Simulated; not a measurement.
# HgTe (Coloradoite) (F-43m): further runs

One crystal, HgTe (Coloradoite), is run at these levels: SVWN5, PBE; tasks: band structure, single point, equation of state.

Program: an electronic-structure code. These are calculated values, not measurements. Logs are shortened: lines on timing, memory, paths and dates and some standing lists are left out, and cuts for length are marked.

## 1. The structure

The structure is cubic, space group F-43m (No. 216). Conventional cell: a = 6.429 Å, b = 6.429 Å, c = 6.429 Å, α = 90.00°, β = 90.00°, γ = 90.00°. Around Hg (site symmetry -43m) lie 4 Te at 2.78 Å. Te (site symmetry -43m) has 4 Hg at 2.78 Å as nearest neighbours.

## 2. Band structure, SVWN5

File input.yaml:

```yaml
crystal:
  lattice:
    - [0.0, 3.2145, 3.2145]
    - [3.2145, 0.0, 3.2145]
    - [3.2145, 3.2145, 0.0]
  atoms:
    - { symbol: Hg, position: [0.0, 0.0, 0.0] }
    - { symbol: Te, position: [0.75, 0.75, 0.75] }
hamiltonian:
  xc: { exchange: slater, correlation: vwn5 }
  pseudopotentials: { kind: paw }
kpoints:
  mp_grid: { grid: [7, 7, 7] }
  band_path:
    path:
      - [[0.0, 0.0, 0.0], [0.5, 0.0, 0.5], [0.5, 0.25, 0.75], [0.375, 0.375, 0.75], [0.0, 0.0, 0.0], [0.5, 0.5, 0.5], [0.625, 0.25, 0.625], [0.5, 0.25, 0.75], [0.5, 0.5, 0.5], [0.375, 0.375, 0.75]]
      - [[0.625, 0.25, 0.625], [0.5, 0.0, 0.5]]
    npoints: 14
scf:
  occupations: { method: fermi_dirac, width: 0.05 }
  n_extra_bands: 6
output:
  forces: true
  stress: true
  eigenvalues: true
  fatbands: true
```

Potentials or basis: built-in PAW.

Launch:

```console
$ dft run input.yaml --threads 2 --pin off --max-ram 5120MiB --backend cpu --events-out ev --progress --plain --runs-dir out
```

What it wrote:

```text
Warning: RAYON_NUM_THREADS=2 ignored (pool sized by the plan → 2); use --threads N
scf.n_extra_bands = 6 over 18 filled bands (N_el = 36.0): the run solves 24 bands
Engine: dft, x86_64-unknown-linux-gnu
Pseudopotentials: kind: paw
Pseudopotential: Hg, paw, valence charge 20, recommended cutoff 420 eV (normal), Hg.paw
Pseudopotential: Te, paw, valence charge 16, recommended cutoff 420 eV (normal), Te.paw
Functional definition: unnamed
  exchange = slater_x
  correlation = vwn5_c
Crystal: 2 atoms, lattice volume = 66.431 Å³
Basis set: ecut = 420 eV, 1291 PW (Γ)
Bands: 24, of which v1, the nominal top of the filled ones, is band 18 counted from 1 (17 counted from 0)
Symmetry: 24 space group operations
Space group: F-43m (ITA 216), of the structure as read, at distance tolerance 4.1e-5 Å
k-points: 20 of 343 (time reversal used)
Non-local potential: Hg, projectors of the file, l = 0: 3, l = 1: 2, l = 2: 2, l = 3: 1
Non-local potential: Te, projectors of the file, l = 0: 2, l = 1: 2, l = 2: 2, l = 3: 2
PAW form: soft (Blöchl's): semilocal exchange-correlation on the pseudo side does not see the compensation charge
PAW frozen core: Hg, regenerated for the run's functional, and the local potential with it (the file was generated under x = pbe(κ = 0.804, μ = 0.2195149727645171), c = pbe(β = 0.06672455060314922))
PAW frozen core: Te, regenerated for the run's functional, and the local potential with it (the file was generated under x = pbe(κ = 0.804, μ = 0.2195149727645171), c = pbe(β = 0.06672455060314922))
PAW one-centre angular grid: Hg, 590 points (default); XC on 64 Gauss nodes
PAW one-centre angular grid: Te, 590 points (default); XC on 64 Gauss nodes
Initial density: superposition of atomic densities (neutral atoms: chi_scale 0, normalization atom), corrected by the library's trained network
Initial wavefunctions: pseudopotential atomic-orbital guess
Functional: x = slater, c = vwn5
SCF iter   1: F=—  HF=-20351.380914 eV  |F-HF|=—  |Δ(HF+E_count)|=         —  Δρ=4.41e-3  dr2=8.15e-3  ethr=1.77e-3  ⟨swp⟩=6.0  Hψ=2292  notcnv=0  defer=3
preconditioner: auto → none  [insulator: Δε(μ)=0.570 eV  Ē_g=12.030 eV  σ=0.050 eV  W_gap=0.69  n_scr=14 (ndim 8)  ℏωp=19.3 eV  f_vac=0.179  D(μ)=0.08/eV (n_scr^D=0)  ε∞_Penn≈3.6]
SCF iter   2: F=—  HF=-20351.378098 eV  |F-HF|=—  |Δ(HF+E_count)|=   2.82e-3  Δρ=1.87e-3  dr2=8.03e-4  ethr=2.26e-5  ⟨swp⟩=2.0  Hψ=998  notcnv=0  defer=22
SCF iter   3: F=—  HF=-20351.378121 eV  |F-HF|=—  |Δ(HF+E_count)|=   2.30e-5  Δρ=6.52e-4  dr2=1.08e-4  ethr=2.23e-6  ⟨swp⟩=1.0  Hψ=454  notcnv=0  defer=22
SCF iter   4: F=—  HF=-20351.378127 eV  |F-HF|=—  |Δ(HF+E_count)|=   6.53e-6  Δρ=5.68e-5  dr2=2.71e-6  ethr=2.99e-7  ⟨swp⟩=1.1  Hψ=456  notcnv=0  defer=22
SCF iter   5: F=—  HF=-20351.378131 eV  |F-HF|=—  |Δ(HF+E_count)|=   3.23e-6  Δρ=1.60e-5  dr2=1.48e-7  ethr=7.52e-9  ⟨swp⟩=2.0  Hψ=618  notcnv=0  defer=22
SCF iter   6: F=-20351.378131 eV  HF=-20351.378131 eV  |F-HF|=1.04e-9  |Δ(HF+E_count)|=   2.42e-8  Δρ=3.65e-6  dr2=5.00e-9  ethr=2.78e-10  ⟨swp⟩=9.2  Hψ=2195  notcnv=0
SCF 1 converged in 6 iterations: F = -20351.378131 eV  dr2 = 5.00e-9
NSCF: frozen V_eff on 142 k-points
SCF converged after 6 iterations
Free energy (F): -20351.378131 eV
Harris-Foulkes:  -20351.378131 eV  (|F-HF|=1.04e-9)
Internal energy: -20351.377446 eV  (E = F + TS)
E sigma→0 (E₀):  -20351.377788 eV
Entropy (-TS):   -0.000685 eV (-0.342 meV/atom)
Fermi energy:    8.704763 eV
--- Per-component energies (eV) ---
  E_band       = -776.458903
  E_kinetic    = 786.216281
  E_local      = -4782.533612  (includes V_loc(G=0)·N_el)
  E_nonlocal   = -224.438888
  E_hartree    = 2320.622643
  E_xc         = -342.968771
  E_vxc        = -367.091513  (∫ρ·V_xc dr)
  E_paw        = -14166.476416  (= ΣΔE_a)
  E_vpaw       = -829.860788  (= ΣTr[D̂ρ^β])
  E_aug_tail   = 0.000658  (compensation charges beyond the density's cutoff)
  E_ewald      = -3943.057611
  E_core_change = 1.258270  (= ΣΔE_core)
  E_smearing   = -0.000685  (= −TS)
  E_closure    = 0.000000  (closes the sum)
  Σ components = -20351.378131   (vs F -20351.378131, Δ=0.00e0)
--- Forces (eV/Å), atoms counted from 1 ---
  atom   1  Hg    -0.00000000     0.00000000     0.00000000
  atom   2  Te     0.00000000    -0.00000000    -0.00000000
  max |Σ_I F_I| component: 9.95e-17 eV/Å
--- Stress (GPa, compression-positive) ---
        0.126644       0.000000      -0.000000
       -0.000000       0.126644       0.000000
       -0.000000       0.000000       0.126644
  P = ⅓ Tr σ = 0.1266 GPa (1.266 kbar)
--- Band table (eV; the first three rows and the last of 20) ---
  k-point 0: bands = ["-106.4884", "-54.7914", "-54.7914", "-54.7914", "-28.0510", "-28.0510", "-28.0510", "-28.0412", "-28.0412", "-3.5289", "1.2263", "1.2263", "1.2263", "1.7798", "1.7798", "7.7777", "8.6644", "8.6644", "8.6644", "12.8258", "12.8258", "12.8258", "14.8782", "18.3580"]
  k-point 1: bands = ["-106.4884", "-54.7914", "-54.7914", "-54.7914", "-28.0511", "-28.0510", "-28.0510", "-28.0412", "-28.0412", "-3.4258", "1.2549", "1.2549", "1.2620", "1.7769", "1.7769", "6.4994", "8.4324", "8.4324", "9.3158", "12.7334", "13.1258", "13.1258", "16.0444", "17.3236"]
  k-point 2: bands = ["-106.4884", "-54.7915", "-54.7914", "-54.7914", "-28.0513", "-28.0509", "-28.0509", "-28.0411", "-28.0411", "-3.1796", "1.3129", "1.3129", "1.4449", "1.7807", "1.7807", "4.7591", "7.9896", "7.9896", "9.3940", "13.5525", "13.5525", "13.8095", "16.1056", "17.2850"]
  k-point 19: bands = ["-106.4884", "-54.7915", "-54.7915", "-54.7915", "-28.0514", "-28.0510", "-28.0505", "-28.0411", "-28.0408", "-2.7429", "1.4383", "1.4991", "1.7067", "1.7638", "2.3413", "3.0617", "5.6823", "6.4273", "11.4362", "12.9782", "14.2274", "15.1287", "17.2808", "18.7720"]
```

It took 6.4 s on 2 threads of Intel Xeon Platinum 8375C at 2.90GHz (Ice Lake), shared host; peak memory 0.43 GiB.

Results:

```yaml
Free_energy: -20351.3781 eV
Pressure: 0.1 GPa
Band_gap_on_the_k_mesh: none (metal or under the smearing width)
```

Levels at the corners of the path, in eV from the Fermi level:
```
point  band 15  band 16  band 17  band 18  band 19  band 20  band 21  band 22
    Γ    -6.92    -0.93    -0.04    -0.04    -0.04     4.12     4.12     4.12
    X    -6.47    -5.61    -2.40    -2.40     1.77     2.26     8.02     8.80
    W    -6.29    -5.72    -2.82    -2.69     3.06     4.46     5.13     6.00
    K    -6.38    -5.65    -3.07    -2.00     2.11     3.87     6.87     7.12
    Γ    -6.92    -0.93    -0.04    -0.04    -0.04     4.12     4.12     4.12
    L    -6.62    -5.70    -1.07    -1.07     0.53     4.94     4.94     6.57
    U    -6.38    -5.65    -3.07    -2.00     2.11     3.87     6.87     7.12
    W    -6.29    -5.72    -2.82    -2.69     3.06     4.46     5.13     6.00
    L    -6.62    -5.70    -1.07    -1.07     0.53     4.94     4.94     6.57
    K    -6.38    -5.65    -3.07    -2.00     2.11     3.87     6.87     7.12
    U    -6.38    -5.65    -3.07    -2.00     2.11     3.87     6.87     7.12
    X    -6.47    -5.61    -2.40    -2.40     1.77     2.26     8.02     8.80
```

Caveat: spin-orbit coupling is left out, which moves the levels of the heavy elements; the PAW data sets come from PBE, with cores solved anew for the run's functional, which leaves a small shift of forces and pressure.

## 3. Single point, PBE, 31.22 Å³/atom (volume scaled by 0.94)

File input.yaml:

```yaml
crystal:
  lattice:
    - [0.0, 3.1488795465, 3.1488795465]
    - [3.1488795465, 0.0, 3.1488795465]
    - [3.1488795465, 3.1488795465, 0.0]
  atoms:
    - { symbol: Hg, position: [0.0, 0.0, 0.0] }
    - { symbol: Te, position: [0.75, 0.75, 0.75] }
hamiltonian:
  xc: pbe
  pseudopotentials: { kind: paw, core: small }
kpoints:
  mp_grid: { grid: [7, 7, 7] }
scf:
  occupations: { method: fermi_dirac, width: 0.05 }
output:
  forces: true
  stress: true
  eigenvalues: true
```

Potentials or basis: built-in PAW.

Launch:

```console
$ dft run input.yaml --threads 2 --pin off --max-ram 5120MiB --backend cpu --events-out ev --progress --plain --runs-dir out
```

What it wrote:

```text
Warning: RAYON_NUM_THREADS=2 ignored (pool sized by the plan → 2); use --threads N
Engine: dft, x86_64-unknown-linux-gnu
Pseudopotentials: kind: paw
Pseudopotential: Hg, paw, valence charge 20, recommended cutoff 420 eV (normal), Hg.paw
Pseudopotential: Te, paw, valence charge 16, recommended cutoff 420 eV (normal), Te.paw
Functional definition: PBE
  parameter kappa = 0.804
  parameter beta = 0.06672455060314922
  exchange = pbe_x(kappa = kappa, mu = beta*pi^2/3)
  correlation = pbe_c(beta = beta)
Crystal: 2 atoms, lattice volume = 62.445 Å³
Basis set: ecut = 420 eV, 1243 PW (Γ), exchange–correlation on 60×60×60 points (8 copies of the dense FFT grid, shifted against one another)
Bands: 22, of which v1, the nominal top of the filled ones, is band 18 counted from 1 (17 counted from 0)
Symmetry: 24 space group operations
Space group: F-43m (ITA 216), of the structure as read, at distance tolerance 4.0e-5 Å
k-points: 20 of 343 (time reversal used)
Non-local potential: Hg, projectors of the file, l = 0: 3, l = 1: 2, l = 2: 2, l = 3: 1
Non-local potential: Te, projectors of the file, l = 0: 2, l = 1: 2, l = 2: 2, l = 3: 2
PAW form: soft (Blöchl's): semilocal exchange-correlation on the pseudo side does not see the compensation charge
PAW one-centre angular grid: Hg, 590 points (default); XC on 64 Gauss nodes
PAW one-centre angular grid: Te, 590 points (default); XC on 64 Gauss nodes
Initial density: superposition of atomic densities (neutral atoms: chi_scale 0, normalization atom), corrected by the library's trained network
Initial wavefunctions: pseudopotential atomic-orbital guess
Functional: x = pbe(κ = 0.804, μ = 0.2195149727645171), c = pbe(β = 0.06672455060314922)
[... 15 lines left out ...]
Entropy (-TS):   -0.000633 eV (-0.317 meV/atom)
Fermi energy:    10.104224 eV
--- Per-component energies (eV) ---
  E_band       = -735.995867
  E_kinetic    = 786.803511
  E_local      = -4632.816409  (includes V_loc(G=0)·N_el)
  E_nonlocal   = -238.173916
  E_hartree    = 2268.485069
  E_xc         = -345.976860
  E_vxc        = -368.201414  (∫ρ·V_xc dr)
  E_paw        = -14606.586635  (= ΣΔE_a)
  E_vpaw       = -820.576438  (= ΣTr[D̂ρ^β])
  E_aug_tail   = 0.000737  (compensation charges beyond the density's cutoff)
  E_ewald      = -4025.228181
  E_smearing   = -0.000633  (= −TS)
  E_closure    = 0.000000  (closes the sum)
  Σ components = -20793.493317   (vs F -20793.493317, Δ=0.00e0)
--- Forces (eV/Å), atoms counted from 1 ---
  atom   1  Hg    -0.00000000    -0.00000000     0.00000000
  atom   2  Te     0.00000000     0.00000000     0.00000000
  max |Σ_I F_I| component: 8.79e-17 eV/Å
--- Stress (GPa, compression-positive) ---
        8.577536       0.000000      -0.000000
       -0.000000       8.577536       0.000000
       -0.000000       0.000000       8.577536
  P = ⅓ Tr σ = 8.5775 GPa (85.775 kbar)
--- Band table (eV; the first three rows and the last of 20) ---
  k-point 0: bands = ["-105.2002", "-53.6606", "-53.6606", "-53.6606", "-26.9292", "-26.9292", "-26.9292", "-26.9175", "-26.9175", "-2.5231", "2.2207", "2.2207", "2.2207", "2.8509", "2.8509", "9.5422", "10.0665", "10.0665", "10.0665", "14.1589", "14.1589", "14.1589"]
  k-point 1: bands = ["-105.2002", "-53.6606", "-53.6606", "-53.6606", "-26.9293", "-26.9291", "-26.9291", "-26.9175", "-26.9175", "-2.4069", "2.2532", "2.2532", "2.2576", "2.8474", "2.8474", "7.9679", "9.8021", "9.8021", "10.8962", "14.1867", "14.4882", "14.4882"]
  k-point 2: bands = ["-105.2002", "-53.6607", "-53.6606", "-53.6606", "-26.9296", "-26.9290", "-26.9290", "-26.9174", "-26.9174", "-2.1286", "2.3190", "2.3190", "2.4551", "2.8519", "2.8519", "6.0261", "9.3045", "9.3045", "10.9460", "14.9451", "14.9451", "15.4486"]
  k-point 19: bands = ["-105.2002", "-53.6608", "-53.6607", "-53.6607", "-26.9299", "-26.9293", "-26.9286", "-26.9174", "-26.9170", "-1.6328", "2.4541", "2.5339", "2.7661", "2.8290", "3.5109", "4.1570", "6.7724", "7.5843", "13.0000", "14.4712", "15.7618", "16.6158"]
```

Wall time 1.1 s (2 threads of Intel Xeon Platinum 8375C at 2.90GHz (Ice Lake), shared host); peak memory 0.38 GiB.

What came out:

```
Free energy            : -20793.4933 eV
Pressure               : 8.6 GPa
Band gap on the k mesh : none (metal or under the smearing width)
```

## 4. Single point, PBE, 31.89 Å³/atom (volume scaled by 0.96)

Edit input.yaml of step 3 so:

```diff
@@ -2,5 +2,5 @@
   lattice:
-    - [0.0, 3.1488795465, 3.1488795465]
-    - [3.1488795465, 0.0, 3.1488795465]
-    - [3.1488795465, 3.1488795465, 0.0]
+    - [0.0, 3.1710554852, 3.1710554852]
+    - [3.1710554852, 0.0, 3.1710554852]
+    - [3.1710554852, 3.1710554852, 0.0]
   atoms:
@@ -19 +19,5 @@
   eigenvalues: true
+  write_density: true
+  write_potential: true
+  elf: true
+  volumetric_format: npy
```

Launch:

```console
$ dft run input.yaml --threads 2 --pin off --max-ram 5120MiB --backend cpu --events-out ev --progress --plain --runs-dir out
```

It took 1.6 s on 2 threads of Intel Xeon Platinum 8375C at 2.90GHz (Ice Lake), shared host; peak memory 0.4 GiB.

It converged, with:

```
Free energy            : -20793.5581 eV
Pressure               : 7.1 GPa
Band gap on the k mesh : none (metal or under the smearing width)
```

## 5. Single point, PBE, 32.55 Å³/atom (volume scaled by 0.98)

File input.yaml:

```yaml
crystal:
  lattice:
    - [0.0, 3.1929255244, 3.1929255244]
    - [3.1929255244, 0.0, 3.1929255244]
    - [3.1929255244, 3.1929255244, 0.0]
  atoms:
    - { symbol: Hg, position: [0.0, 0.0, 0.0] }
    - { symbol: Te, position: [0.75, 0.75, 0.75] }
hamiltonian:
  xc: pbe
  pseudopotentials: { kind: paw, core: small }
kpoints:
  mp_grid: { grid: [7, 7, 7] }
scf:
  occupations: { method: fermi_dirac, width: 0.05 }
output:
  forces: true
  stress: true
  eigenvalues: true
```

Launch:

```console
$ dft run input.yaml --threads 2 --pin off --max-ram 5120MiB --backend cpu --events-out ev --progress --plain --runs-dir out
```

Wall time 1.1 s (2 threads of Intel Xeon Platinum 8375C at 2.90GHz (Ice Lake), shared host); peak memory 0.39 GiB.

It converged, with:

- Free energy: -20793.6113 eV
- Pressure: 5.8 GPa
- Band gap on the k mesh: none (metal or under the smearing width)

## 6. Single point, PBE, 33.22 Å³/atom

Edit input.yaml of step 5 so:

```diff
@@ -2,5 +2,5 @@
   lattice:
-    - [0.0, 3.1929255244, 3.1929255244]
-    - [3.1929255244, 0.0, 3.1929255244]
-    - [3.1929255244, 3.1929255244, 0.0]
+    - [0.0, 3.2145, 3.2145]
+    - [3.2145, 0.0, 3.2145]
+    - [3.2145, 3.2145, 0.0]
   atoms:
```

Potentials or basis: built-in PAW.

Launch:

```console
$ dft run input.yaml --threads 2 --pin off --max-ram 5120MiB --backend cpu --events-out ev --progress --plain --runs-dir out
```

It took 1.2 s on 2 threads of Intel Xeon Platinum 8375C at 2.90GHz (Ice Lake), shared host; peak memory 0.4 GiB.

The run converged. Its results:

```
Free energy            : -20793.6539 eV
Pressure               : 4.6 GPa
Band gap on the k mesh : none (metal or under the smearing width)
```

## 7. Single point, PBE, 33.88 Å³/atom (volume scaled by 1.02)

Edit input.yaml of step 6 so:

```diff
@@ -2,5 +2,5 @@
   lattice:
-    - [0.0, 3.2145, 3.2145]
-    - [3.2145, 0.0, 3.2145]
-    - [3.2145, 3.2145, 0.0]
+    - [0.0, 3.2357886999, 3.2357886999]
+    - [3.2357886999, 0.0, 3.2357886999]
+    - [3.2357886999, 3.2357886999, 0.0]
   atoms:
```

Launch:

```console
$ dft run input.yaml --threads 2 --pin off --max-ram 5120MiB --backend cpu --events-out ev --progress --plain --runs-dir out
```

Run time: 1.2 s. Hardware: 2 threads of Intel Xeon Platinum 8375C at 2.90GHz (Ice Lake), shared host; peak memory 0.4 GiB.

The run converged. Its results:

- Free energy: -20793.6872 eV
- Pressure: 3.5 GPa
- Band gap on the k mesh: none (metal or under the smearing width)

## 8. Single point, PBE, 34.54 Å³/atom (volume scaled by 1.04)

Edit input.yaml of step 7 so:

```diff
@@ -2,5 +2,5 @@
   lattice:
-    - [0.0, 3.2357886999, 3.2357886999]
-    - [3.2357886999, 0.0, 3.2357886999]
-    - [3.2357886999, 3.2357886999, 0.0]
+    - [0.0, 3.2568009036, 3.2568009036]
+    - [3.2568009036, 0.0, 3.2568009036]
+    - [3.2568009036, 3.2568009036, 0.0]
   atoms:
@@ -19 +19,5 @@
   eigenvalues: true
+  write_density: true
+  write_potential: true
+  elf: true
+  volumetric_format: npy
```

Launch:

```console
$ dft run input.yaml --threads 2 --pin off --max-ram 5120MiB --backend cpu --events-out ev --progress --plain --runs-dir out
```

Run time: 1.8 s. Hardware: 2 threads of Intel Xeon Platinum 8375C at 2.90GHz (Ice Lake), shared host; peak memory 0.4 GiB.

It converged, with:

```
Free energy            : -20793.7122 eV
Pressure               : 2.5 GPa
Band gap on the k mesh : none (metal or under the smearing width)
```

## 9. Single point, PBE, 35.21 Å³/atom (volume scaled by 1.06)

File input.yaml:

```yaml
crystal:
  lattice:
    - [0.0, 3.2775454177, 3.2775454177]
    - [3.2775454177, 0.0, 3.2775454177]
    - [3.2775454177, 3.2775454177, 0.0]
  atoms:
    - { symbol: Hg, position: [0.0, 0.0, 0.0] }
    - { symbol: Te, position: [0.75, 0.75, 0.75] }
hamiltonian:
  xc: pbe
  pseudopotentials: { kind: paw, core: small }
kpoints:
  mp_grid: { grid: [7, 7, 7] }
scf:
  occupations: { method: fermi_dirac, width: 0.05 }
output:
  forces: true
  stress: true
  eigenvalues: true
```

Potentials or basis: built-in PAW.

Launch:

```console
$ dft run input.yaml --threads 2 --pin off --max-ram 5120MiB --backend cpu --events-out ev --progress --plain --runs-dir out
```

Run time: 1.2 s. Hardware: 2 threads of Intel Xeon Platinum 8375C at 2.90GHz (Ice Lake), shared host; peak memory 0.39 GiB.

It converged, with:

| Quantity | Value |
| --- | --- |
| Free energy | -20793.7297 eV |
| Pressure | 1.7 GPa |
| Band gap on the k mesh | none (metal or under the smearing width) |

## 10. Equation of state, PBE

Potentials or basis: built-in PAW small core.

No new run: the results of the series are fitted here.

What came out:

```yaml
Equilibrium_volume: "36.80 Å³/atom (rough: see the caveat)"
Bulk_modulus: 34 GPa (rough)
```

Energy against volume, from the lowest point:
```
volume (Å³/atom)  energy (meV/atom)
          31.223             118.19
          31.887              85.77
          32.551              59.21
          33.215              37.89
          33.880              21.23
          34.544               8.74
          35.208               0.00
```

Caveat: the minimum lies near or beyond the end of the volumes run. The run has no spin-orbit coupling, so splittings on Hg, Te are missing.
